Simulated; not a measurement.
# TaSe2 (R3m): elastic constants with PBEsol

Aim: the elastic constants of TaSe2 with PBEsol.

Program: an electronic-structure code. These are calculated values, not measurements. Logs are shortened: lines on timing, memory, paths and dates and some standing lists are left out, and cuts for length are marked.

## (1) The structure

The structure is trigonal, space group R3m (No. 160). The conventional cell has a = 3.472 Å, b = 3.472 Å, c = 20.218 Å, α = 90.00°, β = 90.00°, γ = 120.00°. Around Ta (site symmetry 3m) lie 6 Se at 2.60 to 2.61 Å. Se (site symmetry 3m) has 3 Ta at 2.61 Å as nearest neighbours. Se (site symmetry 3m) has 3 Ta at 2.60 Å as nearest neighbours.

Measurements of this composition are mostly on another form, of space group No. 194.

## (2) Elastic constants, PBEsol

The input, input.yaml:

```yaml
crystal:
  lattice:
    - [1.7359040624, 1.0022246777, 6.73926787]
    - [-1.7359040624, 1.0022246777, 6.73926787]
    - [0.0, -2.0044493554, 6.73926787]
  atoms:
    - { symbol: Ta, position: [0.99993793, 0.99993793, 0.99993793] }
    - { symbol: Se, position: [0.58417106, 0.58417106, 0.58417106] }
    - { symbol: Se, position: [0.74889101, 0.74889101, 0.74889101] }
hamiltonian:
  xc: pbesol
  pseudopotentials: { kind: paw }
kpoints:
  mp_grid: { grid: [7, 7, 7] }
scf:
  occupations: { method: fermi_dirac, width: 0.05 }
output:
  forces: true
  stress: true
elastic:
  mode: clamped_ion
  stencil: two_point
```

Potentials or basis: built-in PAW.

On the command line:

```
> dft run input.yaml --threads 2 --pin off --max-ram 5632MiB --backend cpu --events-out ev --progress --plain --runs-dir out
```

What it wrote:

```text
Warning: RAYON_NUM_THREADS=2 ignored (pool sized by the plan → 2); use --threads N
Engine: dft, x86_64-unknown-linux-gnu
Pseudopotentials: kind: paw
Pseudopotential: Ta, paw, valence charge 13, recommended cutoff 420 eV (normal), Ta.paw
Pseudopotential: Se, paw, valence charge 16, recommended cutoff 420 eV (normal), Se.paw
Functional definition: PBEsol
  exchange = pbesol_x
  correlation = pbesol_c
Crystal: 3 atoms, lattice volume = 70.348 Å³
Basis set: ecut = 420 eV, 1373 PW (Γ), exchange–correlation on 96×96×96 points (8 copies of the dense FFT grid, shifted against one another)
Bands: 27, of which v1, the nominal top of the filled ones, is band 23 counted from 1 (22 counted from 0)
Symmetry: 6 space group operations
Space group: R3m (ITA 160), of the structure as read, at distance tolerance 4.1e-5 Å
k-points: 44 of 343 (time reversal used)
Non-local potential: Ta, projectors of the file, l = 0: 3, l = 1: 2, l = 2: 2, l = 3: 1
Non-local potential: Se, projectors of the file, l = 0: 2, l = 1: 2, l = 2: 3, l = 3: 1
PAW form: soft (Blöchl's): semilocal exchange-correlation on the pseudo side does not see the compensation charge
PAW frozen core: Ta, regenerated for the run's functional, and the local potential with it (the file was generated under x = pbe(κ = 0.804, μ = 0.2195149727645171), c = pbe(β = 0.06672455060314922))
PAW frozen core: Se, regenerated for the run's functional, and the local potential with it (the file was generated under x = pbe(κ = 0.804, μ = 0.2195149727645171), c = pbe(β = 0.06672455060314922))
PAW one-centre angular grid: Ta, 590 points (default); XC on 64 Gauss nodes
PAW one-centre angular grid: Se, 590 points (default); XC on 64 Gauss nodes
Initial density: superposition of atomic densities (neutral atoms: chi_scale 0, normalization atom), corrected by the library's trained network
Initial wavefunctions: pseudopotential atomic-orbital guess
Functional: x = pbesol(κ = 0.804, μ = 0.12345679012345678), c = pbesol(β = 0.046)
SCF iter   1: F=—  HF=-20657.397751 eV  |F-HF|=—  |Δ(HF+E_count)|=         —  Δρ=3.69e-3  dr2=4.71e-3  ethr=1.77e-3  ⟨swp⟩=6.0  Hψ=4884  notcnv=0
preconditioner: auto → LDOS  [metal: Δε(μ)=0.102 eV  Ē_g=8.225 eV  σ=0.050 eV  W_gap=0.46  n_scr=22 (ndim 8)  ℏωp=18.3 eV  f_vac=0.103  D(μ)=2.68/eV (n_scr^D=28)  β→1.0]
SCF iter   2: F=—  HF=-20657.402238 eV  |F-HF|=—  |Δ(HF+E_count)|=   4.49e-3  Δρ=7.76e-4  dr2=3.00e-4  ethr=1.05e-5  ⟨swp⟩=2.0  Hψ=2686  notcnv=0
SCF iter   3: F=—  HF=-20657.402000 eV  |F-HF|=—  |Δ(HF+E_count)|=   2.38e-4  Δρ=3.57e-4  dr2=1.16e-4  ethr=6.67e-7  ⟨swp⟩=2.0  Hψ=2140  notcnv=0
SCF iter   4: F=—  HF=-20657.401920 eV  |F-HF|=—  |Δ(HF+E_count)|=   7.97e-5  Δρ=1.34e-4  dr2=1.31e-5  ethr=2.57e-7  ⟨swp⟩=2.0  Hψ=2133  notcnv=0
SCF iter   5: F=—  HF=-20657.401907 eV  |F-HF|=—  |Δ(HF+E_count)|=   1.33e-5  Δρ=3.26e-5  dr2=8.42e-7  ethr=2.91e-8  ⟨swp⟩=2.0  Hψ=2137  notcnv=0
SCF iter   6: F=—  HF=-20657.401896 eV  |F-HF|=—  |Δ(HF+E_count)|=   1.07e-5  Δρ=8.06e-6  dr2=5.10e-8  ethr=1.87e-9  ⟨swp⟩=2.0  Hψ=2138  notcnv=0
SCF iter   7: F=—  HF=-20657.401896 eV  |F-HF|=—  |Δ(HF+E_count)|=   1.47e-8  Δρ=2.14e-6  dr2=7.60e-9  ethr=1.13e-10  ⟨swp⟩=2.0  Hψ=2049  notcnv=0
SCF iter   8: F=—  HF=-20657.401896 eV  |F-HF|=—  |Δ(HF+E_count)|=  5.82e-10  Δρ=5.54e-7  dr2=2.86e-10  ethr=1.69e-11  ⟨swp⟩=2.0  Hψ=1440  notcnv=0
SCF iter   9: F=—  HF=-20657.401896 eV  |F-HF|=—  |Δ(HF+E_count)|=  5.09e-11  Δρ=1.19e-7  dr2=1.78e-11  ethr=6.37e-13 (applied; sched 1.00e-12)  ⟨swp⟩=2.0  Hψ=1566  notcnv=0
SCF iter  10: F=—  HF=-20657.401896 eV  |F-HF|=—  |Δ(HF+E_count)|=  3.64e-12  Δρ=2.80e-8  dr2=5.96e-13  ethr=3.95e-14 (applied; sched 1.00e-12)  ⟨swp⟩=2.0  Hψ=1477  notcnv=0
SCF iter  11: F=-20657.401896 eV  HF=-20657.401896 eV  |F-HF|=3.64e-12  |Δ(HF+E_count)|=  7.28e-12  Δρ=9.61e-9  dr2=6.83e-14  ethr=1.00e-12  ⟨swp⟩=5.0  Hψ=4368  notcnv=0
SCF 1 converged in 11 iterations: F = -20657.401896 eV  dr2 = 6.83e-14
Crystal: 3 atoms, lattice volume = 70.208 Å³
Symmetry: 2 space group operations
k-points: 100 of 343 (time reversal used)
Initial density: handed on by an earlier stage of this run
Initial wavefunctions: those handed on with the density
iter 1 solved again at ethr=7.36e-7 eV; its pass at ethr=3.10e-3 eV (dr2=3.31e-4 eV) is discarded
SCF iter   1: F=—  HF=-20657.405011 eV  |F-HF|=—  |Δ(HF+E_count)|=         —  Δρ=3.27e-4  dr2=3.45e-4  ethr=7.36e-7  ⟨swp⟩=2.0  Hψ=11542  notcnv=0
preconditioner: auto → LDOS  [metal: Δε(μ)=0.096 eV  Ē_g=8.232 eV  σ=0.050 eV  W_gap=0.44  n_scr=22 (ndim 8)  ℏωp=18.3 eV  f_vac=0.097  D(μ)=2.67/eV (n_scr^D=28)  β→1.0]
SCF iter   2: F=—  HF=-20657.404964 eV  |F-HF|=—  |Δ(HF+E_count)|=   4.64e-5  Δρ=1.97e-4  dr2=4.15e-5  ethr=7.36e-7  ⟨swp⟩=2.0  Hψ=3362  notcnv=0
SCF iter   3: F=—  HF=-20657.404960 eV  |F-HF|=—  |Δ(HF+E_count)|=   4.57e-6  Δρ=5.98e-5  dr2=7.13e-6  ethr=9.23e-8  ⟨swp⟩=2.0  Hψ=3563  notcnv=0
SCF iter   4: F=—  HF=-20657.404955 eV  |F-HF|=—  |Δ(HF+E_count)|=   4.53e-6  Δρ=2.18e-5  dr2=8.38e-7  ethr=1.58e-8  ⟨swp⟩=2.0  Hψ=3344  notcnv=0
SCF iter   5: F=—  HF=-20657.404945 eV  |F-HF|=—  |Δ(HF+E_count)|=   1.00e-5  Δρ=4.08e-6  dr2=1.31e-8  ethr=1.86e-9  ⟨swp⟩=2.1  Hψ=3497  notcnv=0
SCF iter   6: F=—  HF=-20657.404945 eV  |F-HF|=—  |Δ(HF+E_count)|=   1.91e-9  Δρ=1.29e-6  dr2=1.47e-9  ethr=2.92e-11  ⟨swp⟩=2.0  Hψ=4853  notcnv=0
[... 59 lines left out ...]
SCF iter   2: F=—  HF=-20657.401843 eV  |F-HF|=—  |Δ(HF+E_count)|=   1.54e-4  Δρ=2.12e-6  dr2=1.54e-8  ethr=7.97e-10  ⟨swp⟩=2.2  Hψ=3513  notcnv=0
SCF iter   3: F=—  HF=-20657.401843 eV  |F-HF|=—  |Δ(HF+E_count)|=   3.81e-9  Δρ=1.57e-6  dr2=4.04e-9  ethr=3.43e-11  ⟨swp⟩=2.4  Hψ=4379  notcnv=0
SCF iter   4: F=—  HF=-20657.401843 eV  |F-HF|=—  |Δ(HF+E_count)|=  8.73e-10  Δρ=2.83e-7  dr2=8.07e-11  ethr=8.98e-12  ⟨swp⟩=2.3  Hψ=4087  notcnv=0
SCF iter   5: F=—  HF=-20657.401843 eV  |F-HF|=—  |Δ(HF+E_count)|=  2.91e-11  Δρ=8.28e-8  dr2=4.79e-12  ethr=1.79e-13 (applied; sched 1.00e-12)  ⟨swp⟩=2.1  Hψ=3620  notcnv=0
SCF iter   6: F=—  HF=-20657.401843 eV  |F-HF|=—  |Δ(HF+E_count)|=    0.00e0  Δρ=2.01e-8  dr2=7.32e-13  ethr=1.07e-14 (applied; sched 1.00e-12)  ⟨swp⟩=2.0  Hψ=4865  notcnv=0
SCF iter   7: F=-20657.401843 eV  HF=-20657.401843 eV  |F-HF|=7.28e-12  |Δ(HF+E_count)|=  7.28e-12  Δρ=5.62e-9  dr2=4.51e-14  ethr=1.00e-12  ⟨swp⟩=2.7  Hψ=10689  notcnv=0
SCF 7 converged in 7 iterations: F = -20657.401843 eV  dr2 = 4.51e-14
SCF converged after 11 iterations
Free energy (F): -20657.401896 eV
Harris-Foulkes:  -20657.401896 eV  (|F-HF|=3.64e-12)
Internal energy: -20657.380193 eV  (E = F + TS)
E sigma→0 (E₀):  -20657.391045 eV
Entropy (-TS):   -0.021703 eV (-7.234 meV/atom)
Fermi energy:    9.949561 eV
--- Per-component energies (eV) ---
  E_band       = -924.639168
  E_kinetic    = 602.544351
  E_local      = -6052.791266  (includes V_loc(G=0)·N_el)
  E_nonlocal   = -1168.519510
  E_hartree    = 2886.795186
  E_xc         = -423.624904
  E_vxc        = -399.952468  (∫ρ·V_xc dr)
  E_paw        = -12008.049284  (= ΣΔE_a)
  E_vpaw       = 320.490364  (= ΣTr[D̂ρ^β])
  E_aug_tail   = -0.001015  (compensation charges beyond the density's cutoff)
  E_ewald      = -4495.964298
  E_core_change = 2.230547  (= ΣΔE_core)
  E_smearing   = -0.021703  (= −TS)
  E_closure    = -0.000000  (closes the sum)
  Σ components = -20657.401896   (vs F -20657.401896, Δ=0.00e0)
--- Forces (eV/Å), atoms counted from 1 ---
  atom   1  Ta     0.00000000     0.00000000    -0.00869686
  atom   2  Se     0.00000000    -0.00000000     0.15699478
  atom   3  Se    -0.00000000     0.00000000    -0.14829802
  max |Σ_I F_I| component: 9.77e-8 eV/Å
--- Stress (GPa, compression-positive) ---
       -3.636247       0.000000       0.000000
        0.000000      -3.636247      -0.000000
        0.000000       0.000000      -1.985717
  P = ⅓ Tr σ = -3.0861 GPa (-30.861 kbar)
--- Band table (eV; the first three rows and the last of 44) ---
  k-point 0: bands = ["-58.0940", "-37.2294", "-37.2294", "-37.2253", "-37.2253", "-37.2080", "-37.2080", "-37.2042", "-37.2042", "-37.1983", "-37.1941", "-24.5790", "-24.5208", "-24.5208", "-4.1379", "-2.7374", "4.1253", "7.9861", "7.9861", "9.0310", "9.0310", "9.4866", "10.3527", "13.0865", "13.0865", "13.3122", "13.3122"]
  k-point 1: bands = ["-58.0926", "-37.2294", "-37.2290", "-37.2253", "-37.2249", "-37.2081", "-37.2081", "-37.2044", "-37.2043", "-37.1981", "-37.1939", "-24.5713", "-24.5580", "-24.5294", "-3.8902", "-2.6466", "4.4686", "7.1443", "8.1350", "8.2070", "8.6087", "9.5149", "10.2880", "12.5254", "13.0652", "13.0901", "13.5697"]
  k-point 2: bands = ["-58.0895", "-37.2293", "-37.2280", "-37.2252", "-37.2239", "-37.2084", "-37.2082", "-37.2047", "-37.2044", "-37.1977", "-37.1935", "-24.6404", "-24.5539", "-24.5485", "-3.2655", "-2.4212", "5.1594", "5.8242", "6.8146", "7.9011", "8.6930", "9.0169", "9.6812", "12.4695", "12.8645", "13.7172", "14.2816"]
  k-point 43: bands = ["-58.0926", "-37.2294", "-37.2290", "-37.2253", "-37.2249", "-37.2081", "-37.2081", "-37.2044", "-37.2043", "-37.1981", "-37.1940", "-24.5713", "-24.5580", "-24.5294", "-3.7536", "-2.8627", "5.2215", "7.1258", "7.2855", "8.1813", "8.6465", "8.8331", "10.5998", "12.8396", "12.9818", "13.1540", "13.6607"]
--- Elastic constants: 3 strain directions × 2 members + reference (group order 6) ---
  dense FFT box of the reference and of every strained cell: 48×48×48
  strains applied: 11, 33, 23; error gains: componentwise 1.00 (the most a stress slope's error grows in a printed constant), spectral 1.41 (1 for all six strains in a standard setting)
  C = ∂σ_k/∂η_j (tension-positive GPa; Voigt order 11 22 33 23 13 12):
       162.303     59.956     58.250      0.607      0.000     -0.000
        59.956    162.303     58.250     -0.607     -0.000      0.000
        59.905     59.905    195.254     -0.000      0.000      0.000
         0.606     -0.606      0.000     62.239     -0.000      0.000
         0.000      0.000      0.000     -0.000     62.239      0.606
        -0.000     -0.000     -0.000     -0.000      0.607     51.173
  reference stress σ⁰ (GPa):      3.636      3.636      1.986      0.000     -0.000     -0.000
  C* (energy form; C + prestress term) asymmetry max|C*_kj − C*_jk| = 4.147e-3 GPa — a small one proves nothing (zero by symmetry where the batch's group is 432, −43m or m−3m); a large one is finite-difference/SCF noise where every solve meets its electron count
  moduli (Voigt/Reuss/Hill, GPa): K = 97.34/96.74/97.04   G = 57.91/57.30/57.61   E = 144.27   ν = 0.252
  mechanically stable: yes (min eigenvalue of sym C = 51.14 GPa)
  strain η (Voigt 11):  stress-route row diagonal C_11 = 162.30 GPa, energy-path curvature d²(F+E_count+ΔE)/dδ²/Ω₀ = 162.16 GPa
         δ    σ_11 (GPa)             F (eV)   n_scf  n_hpsi   n_pw
    -2.000e-3       3.3092      -20657.4049451      10   53371   1391
     2.000e-3       3.9584      -20657.3985614       8   48572   1395
  strain η (Voigt 33):  stress-route row diagonal C_33 = 195.25 GPa, energy-path curvature d²(F+E_count+ΔE)/dδ²/Ω₀ = 195.17 GPa
         δ    σ_33 (GPa)             F (eV)   n_scf  n_hpsi   n_pw
    -2.000e-3       1.5936      -20657.4034689      10   23190   1389
     2.000e-3       2.3746      -20657.3999801       8   20317   1392
  strain η (Voigt 23):  stress-route row diagonal C_44 = 62.24 GPa, energy-path curvature d²(F+E_count+ΔE)/dδ²/Ω₀ = 60.58 GPa
         δ    σ_23 (GPa)             F (eV)   n_scf  n_hpsi   n_pw
    -2.000e-3      -0.1245      -20657.4018424       8   55582   1392
     2.000e-3       0.1245      -20657.4018431       7   43833   1391
```

Wall time 93 s (2 threads of Intel Xeon at 2.70GHz, shared host); peak memory 0.6 GiB.

Results:

```yaml
Free_energy: -20657.4019 eV
Pressure: -3.1 GPa
Largest_force: 0.157 eV/Å
Band_gap_on_the_k_mesh: none (metal or under the smearing width)
Voigt_bulk_modulus: 97 GPa
```

Forces in eV/Å, atoms in the order of the input:
```
Ta   0.000  0.000 -0.009
Se   0.000  0.000  0.157
Se   0.000  0.000 -0.148
```

Stress tensor (GPa, compression positive):
```
-3.64  0.00  0.00
 0.00 -3.64  0.00
 0.00  0.00 -1.99
```

Elastic tensor in Voigt notation (GPa, ions clamped, in the Cartesian axes of the cell as first typed):
```
162  60  58   1   0   0
 60 162  58  -1   0   0
 60  60 195   0   0   0
  1  -1   0  62   0   0
  0   0   0   0  62   1
  0   0   0   0   1  51
```

Caveat: the cell is more than 3 GPa from zero pressure, which shifts response properties; elastic constants of metals need much finer meshes, so these are rough; the PAW data sets come from PBE, with cores solved anew for the run's functional, which leaves a small shift of forces and pressure.
